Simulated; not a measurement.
**Stress against strain in TiS2**

```
CELL_PARAMETERS angstrom
3.41200 0.00000 0.00000
-1.70600 2.95488 0.00000
0.00000 0.00000 5.69500
ATOMIC_POSITIONS crystal
Ti 0.00000 0.00000 0.00000
S 0.33333 0.66667 0.25000
S 0.66667 0.33333 0.75000
```

Atom numbers follow the list: Ti1, S2, S3.

The cell comes from COD entry 1537865, which wasn't checked; take it as a given geometry. It is an old determination, and later ones may differ.

These are results of DFT, PBEsol, all-electron LAPW, scalar-relativistic, not measurements.

Numerical set-up: a Γ-centred 14×14×7 k mesh, Fermi–Dirac smearing of 0.05 eV, basis error target 1 meV/atom, no spin polarisation.

The strain is applied along the Cartesian axes of the cell as listed (the other components stay zero). Fractional coordinates are held (clamped ions).

σ is the change of stress from the unstrained cell, whose pressure is -3.54 GPa (positive in compression); in σ tension is positive, so slopes are stress–strain coefficients at that pressure. In a metal the k mesh adds noise.

Only quantities that a quadratic follows smoothly over the whole series are listed; rougher ones are left out.

| εzz | σzz (GPa) | σxx (GPa) |
| --- | --- | --- |
| -0.0300 | -4.45 | -2.06 |
| -0.0100 | -1.43 | -0.64 |
| 0.0000 | 0.00 | 0.00 |
| 0.0100 | 1.38 | 0.60 |
| 0.0200 | 2.72 | 1.16 |
| 0.0300 | 4.04 | 1.67 |

**Question.** Fit the series and read off the stiffness at zero strain.

**Answer.** Least-squares fits y = p0 + p1 x + p2 x² to the rows give σzz (GPa): p1 = 141, p2 = -230; σxx (GPa): p1 = 62.2, p2 = -220. So C33 = 141 GPa and C13 = 62 GPa, for these axes.

**Question.** One run, at εzz = -0.0200, is withheld. Predict its row.

**Answer.** The fits give -2.92, -1.33; the run gave -2.91, -1.33.

Run times: 7 timed runs behind this (inputs of 3 atoms) took 25 to 48 s of wall time each (median 27 s), on one thread of Intel Xeon 6975P-C (Granite Rapids) or Intel Xeon Platinum 8488C (Sapphire Rapids). Launch command: `dft run input.yaml --threads 1 --pin off --max-ram 6144MiB --backend cpu --events-out ev --progress --plain --runs-dir out`. The hosts were shared, and the program was a development build.
